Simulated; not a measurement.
BiBrO:

```
CELL_PARAMETERS angstrom
3.91600 0.00000 0.00000
0.00000 3.91600 0.00000
0.00000 0.00000 8.07700
ATOMIC_POSITIONS crystal
Bi 0.50000 0.00000 0.84600
Bi 0.00000 0.50000 0.15400
Br 0.50000 0.00000 0.34700
Br 0.00000 0.50000 0.65300
O 0.50000 0.50000 0.00000
O 0.00000 0.00000 0.00000
```

Base run:

* Program: an electronic-structure code
* Functional: PBE0
* Potentials or basis: built-in PAW
* Cutoff: 420 eV
* Density cutoff: 1680 eV
* k mesh: 6 × 6 × 2
* Occupations: fermi-dirac, width 0.05 eV
* Spin: no spin polarisation

Its results: band gap on the k mesh 3.77 eV, indirect (least direct gap 3.96 eV); largest force 0.144 eV/Å.

**Question.** After a change of settings the same cell gave: band gap on the k mesh 3.09 eV, indirect (least direct gap 3.28 eV); largest force 0.151 eV/Å. Which change was it?
A. functional from PBE0 to LDA; k mesh from 6 × 6 × 2 to 7 × 7 × 4
B. k mesh from 6 × 6 × 2 to 4 × 4 × 2; occupations from fermi-dirac, width 0.05 eV to fixed; potential files from those of the base run to others of the same set
C. functional from PBE0 to PBEsol; k mesh from 6 × 6 × 2 to 7 × 7 × 4
D. functional from PBE0 to HSE06

**Answer.** D.

Caveats: spin-orbit coupling is left out, which as a rule narrows the gap of such compounds by several tenths of an eV; the PAW data sets come from PBE, with cores solved anew for the run's functional, which leaves a small shift of forces and pressure; the k mesh misses the band edges, so the gap on the mesh is wider than the one along the path (some runs).

Not every run made on this cell is shown here.

Wall times with 6 atoms in the input: LDA band structure, 15 s on 2 threads; PBEsol band structure, 15 s on 2 threads; PBE0 band structure (2 runs), 31 to 80 s each on one NVIDIA H100 GPU, with 2 threads; HSE06 band structure, 93 s on one NVIDIA H100 GPU, with 2 threads. They ran on 2 threads of AMD EPYC 7R13 (Zen 3) or Arm Neoverse V1, plus one NVIDIA H100 GPU for 3 of the runs. Each time covers all that its run computed. The hosts were shared, so the times are rough. The program was a development build.
